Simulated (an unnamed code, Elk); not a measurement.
## ZnAu: eigenvalues along the path

```
Zn Au
1.0
     3.14700    0.00000    0.00000
     0.00000    3.14700    0.00000
     0.00000    0.00000    3.14700
Zn Au
1 1
Direct
  0.50000 0.50000 0.50000
  0.00000 0.00000 0.00000
```

Atoms are numbered in the order listed.

The cell is COD entry 1510322, as deposited and not checked against the literature; nothing was relaxed.

No spin–orbit coupling, which matters for the heavy atoms here.

All numbers below come from DFT, PBE, all-electron APW+lo, Dirac cores, scalar-relativistic bands in Elk 11.2.3 with local patches.

Numerical set-up: a Γ-centred 9×9×9 k mesh, Fermi–Dirac smearing of 0.0544 eV, R·Kmax = 8 on the mean sphere radius, lmax = 10, no spin polarisation; the unnamed code's LAPW agrees with Elk's plain run of this crystal in finding no gap (where the two part, Elk's levels and gaps are left out).

Path points, in fractions of the reciprocal vectors: Γ (0.000, 0.000, 0.000), X (0.000, 0.500, 0.000), M (0.500, 0.500, 0.000), R (0.500, 0.500, 0.500). Levels in eV from the Fermi level; bands 14 to 31, counted from the lowest band of the run. The gap is zero.

```
# k(1/Å) point b14 b15 b16 b17 b18 b19 b20 b21 b22 b23 b24 b25 b26 b27 b28 b29 b30 b31
0.000 Γ -10.73 -8.20 -8.20 -7.50 -7.50 -7.50 -5.52 -5.52 -3.82 -3.82 -3.82 4.89 4.89 4.89 8.79 11.99 11.99 18.23
0.200 - -10.55 -8.15 -8.14 -7.50 -7.50 -7.48 -5.54 -5.46 -3.95 -3.95 -3.83 3.61 5.22 5.22 9.52 11.81 12.84 18.05
0.399 - -10.03 -8.04 -8.01 -7.50 -7.50 -7.44 -5.62 -5.34 -4.28 -4.28 -3.87 1.46 6.15 6.15 10.10 11.35 15.25 17.26
0.599 - -9.23 -7.90 -7.84 -7.50 -7.50 -7.39 -5.74 -5.23 -4.63 -4.63 -3.92 -0.54 7.51 7.51 10.44 10.82 15.22 15.28
0.799 - -8.31 -7.76 -7.71 -7.50 -7.50 -7.35 -5.84 -5.32 -4.91 -4.91 -3.96 -1.96 9.18 9.18 10.42 10.87 13.14 13.14
0.998 X -7.81 -7.70 -7.62 -7.49 -7.49 -7.32 -5.89 -5.54 -5.00 -5.00 -3.97 -2.46 10.28 11.04 11.04 11.12 11.12 11.33
1.198 - -7.84 -7.82 -7.68 -7.52 -7.39 -7.13 -5.88 -5.77 -4.91 -4.55 -4.00 -2.44 8.51 8.90 10.88 11.05 11.33 13.58
1.398 - -8.06 -7.94 -7.61 -7.54 -7.53 -6.45 -6.24 -5.45 -4.69 -4.05 -3.84 -2.39 6.30 6.33 10.86 11.21 12.15 14.33
1.597 - -8.23 -8.13 -7.71 -7.69 -7.35 -6.43 -5.68 -4.87 -4.43 -4.11 -3.09 -2.31 3.86 4.43 10.60 11.74 13.40 13.61
1.797 - -8.35 -8.28 -7.80 -7.79 -7.21 -6.48 -5.26 -4.23 -4.15 -3.86 -2.41 -2.20 1.79 3.00 10.38 12.30 12.87 14.85
1.997 M -8.39 -8.34 -7.83 -7.83 -7.16 -6.48 -5.14 -4.16 -4.16 -3.24 -2.09 -2.09 0.76 2.42 10.30 12.58 12.58 15.74
2.232 - -8.36 -8.24 -7.81 -7.76 -7.23 -6.50 -5.31 -4.26 -4.14 -3.83 -3.35 -1.28 1.47 3.53 10.35 12.29 12.91 14.74
2.467 - -8.38 -8.03 -7.74 -7.59 -7.41 -6.77 -5.65 -4.62 -4.55 -4.44 -4.09 0.07 1.77 6.47 9.77 11.87 13.88 14.39
2.702 - -8.86 -7.93 -7.66 -7.65 -7.43 -7.37 -5.56 -5.04 -4.94 -4.52 -4.01 1.56 2.12 8.20 9.61 12.02 15.35 15.79
2.938 - -9.78 -8.00 -7.93 -7.57 -7.50 -7.40 -5.52 -5.33 -4.51 -4.32 -3.92 2.83 3.05 6.56 10.74 13.78 14.38 14.86
3.173 - -10.48 -8.14 -8.13 -7.52 -7.50 -7.46 -5.52 -5.47 -4.01 -3.98 -3.85 3.99 4.33 5.35 9.99 12.18 12.69 17.59
3.408 Γ -10.73 -8.20 -8.20 -7.50 -7.50 -7.50 -5.52 -5.52 -3.82 -3.82 -3.82 4.89 4.89 4.89 8.79 11.99 11.99 18.23
3.655 - -10.46 -8.12 -8.12 -7.51 -7.51 -7.45 -5.49 -5.49 -4.06 -3.91 -3.91 4.20 4.64 4.64 10.31 12.43 12.43 17.76
3.902 - -9.69 -7.95 -7.95 -7.56 -7.56 -7.39 -5.40 -5.40 -4.52 -4.18 -4.18 3.35 4.07 4.07 13.22 13.44 13.44 15.70
4.149 - -8.61 -7.73 -7.73 -7.64 -7.64 -7.46 -5.20 -5.20 -4.58 -4.52 -4.52 2.84 3.51 3.51 11.34 12.56 12.56 16.24
4.396 - -7.92 -7.72 -7.72 -7.54 -7.54 -7.30 -5.35 -5.35 -4.41 -4.41 -3.71 2.53 3.18 3.18 8.14 10.27 10.27 15.78
4.643 - -7.95 -7.77 -7.77 -7.40 -7.40 -6.75 -5.85 -5.85 -3.87 -3.87 -1.84 2.19 3.14 3.14 5.83 8.18 8.18 11.94
4.890 - -7.86 -7.77 -7.77 -7.25 -7.25 -6.54 -6.31 -6.31 -3.38 -3.38 0.72 1.70 3.40 3.40 4.65 6.54 6.54 8.16
5.137 R -7.77 -7.77 -7.77 -7.16 -7.16 -6.53 -6.53 -6.53 -3.19 -3.19 1.30 3.50 3.66 3.66 3.66 5.80 5.80 5.80
5.373 - -7.85 -7.79 -7.77 -7.29 -7.21 -6.51 -6.34 -6.33 -3.44 -3.29 1.26 1.35 2.67 4.15 4.63 5.89 7.32 7.65
5.608 - -7.97 -7.84 -7.75 -7.48 -7.34 -6.45 -5.95 -5.95 -4.04 -3.62 -0.66 0.09 3.18 5.04 5.42 6.19 9.73 11.03
5.843 - -8.03 -7.84 -7.71 -7.61 -7.47 -6.35 -5.82 -5.57 -4.70 -4.06 -1.78 -1.57 4.76 5.75 6.75 7.12 12.20 14.73
6.079 - -7.99 -7.79 -7.67 -7.63 -7.51 -6.36 -6.19 -5.30 -5.26 -4.11 -3.06 -2.26 6.75 7.02 7.63 8.92 13.87 15.57
6.314 - -7.85 -7.80 -7.70 -7.54 -7.41 -7.05 -5.91 -5.73 -5.07 -4.29 -4.01 -2.42 8.91 8.95 8.96 10.42 12.94 13.22
6.549 X -7.81 -7.70 -7.62 -7.49 -7.49 -7.32 -5.89 -5.54 -5.00 -5.00 -3.97 -2.46 10.28 11.04 11.04 11.12 11.12 11.33
7.961 R -7.77 -7.77 -7.77 -7.16 -7.16 -6.53 -6.53 -6.53 -3.19 -3.19 1.30 3.50 3.66 3.66 3.66 5.80 5.80 5.80
8.211 - -7.84 -7.79 -7.79 -7.39 -7.16 -6.49 -6.29 -6.29 -3.56 -3.19 1.53 1.89 2.31 2.31 6.19 6.30 7.29 7.29
8.460 - -8.04 -7.83 -7.83 -7.83 -7.16 -6.47 -5.67 -5.67 -4.34 -3.21 0.44 0.44 1.12 1.97 7.37 9.53 9.53 9.77
8.710 - -8.28 -8.20 -7.83 -7.83 -7.16 -6.47 -4.94 -4.79 -4.79 -3.23 -1.21 -1.21 0.83 2.30 9.15 11.59 11.59 13.48
8.959 M -8.39 -8.34 -7.83 -7.83 -7.16 -6.48 -5.14 -4.16 -4.16 -3.24 -2.09 -2.09 0.76 2.42 10.30 12.58 12.58 15.74
```

Wall times with 2 atoms in the input: unnamed code, 45 s, on one thread (processor not recorded). The unnamed code was a development build.
